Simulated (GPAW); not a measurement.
Crystal: TiAu.

```
Au Ti
1.0
     3.25400    0.00000    0.00000
     0.00000    3.25400    0.00000
     0.00000    0.00000    3.25400
Au Ti
1 1
Direct
  0.00000 0.00000 0.00000
  0.50000 0.50000 0.50000
```

Measurements of this composition are mostly on another form, of space group No. 51.

```yaml
Program: GPAW 26.7.0
Task: relaxation of cell and atoms
Functional: PBEsol
Dispersion: D3(BJ)+ATM
Potentials_or_basis: PAW data sets generated in the run's folder for this functional
Cutoff: 600 eV
Basis: pw
k_mesh: 8 × 8 × 8
Occupations: fermi-dirac, width 0.05 eV
Spin: no spin polarisation
```

At the start: pressure -8.8 GPa; volume 17.23 Å³/atom.

Where does the relaxation end?

Over 4 steps the energy falls by 25.5 meV/atom and the volume is 16.27 Å³/atom (-5.6 %); space group Pm-3m (No. 221, to 0.05 Å).

Step by step:
```
step  energy change (eV)  largest force (eV/Å)  pressure (GPa)  volume (Å³)
   1              0.0000                0.0000           -8.83        34.46
   2             -0.0304                0.0000           -5.98        33.76
   3             -0.0505                0.0000            0.56        32.43
   4             -0.0510                0.0000           -0.03        32.54
```

Final structure:
```yaml
crystal:
  lattice:
    - [3.19251, 0.00000, 0.00000]
    - [0.00000, 3.19251, 0.00000]
    - [0.00000, 0.00000, 3.19251]
  atoms:
    - { symbol: Au, position: [0.00000, 0.00000, 0.00000] }
    - { symbol: Ti, position: [0.50000, 0.50000, 0.50000] }
```

Caveat: with these Cu and Au data sets, volumes or pressures lay over 1.5 % or 2 GPa off other programs in two to four cells of ten; the real-space grid changes only in steps as the cell moves; pairwise dispersion overbinds metals, which lowers pressure and volume.

Timing: the GPAW run behind this (2 atoms in its input) took 56 s on one thread of Arm Neoverse V2. The host was shared, so the time is rough.
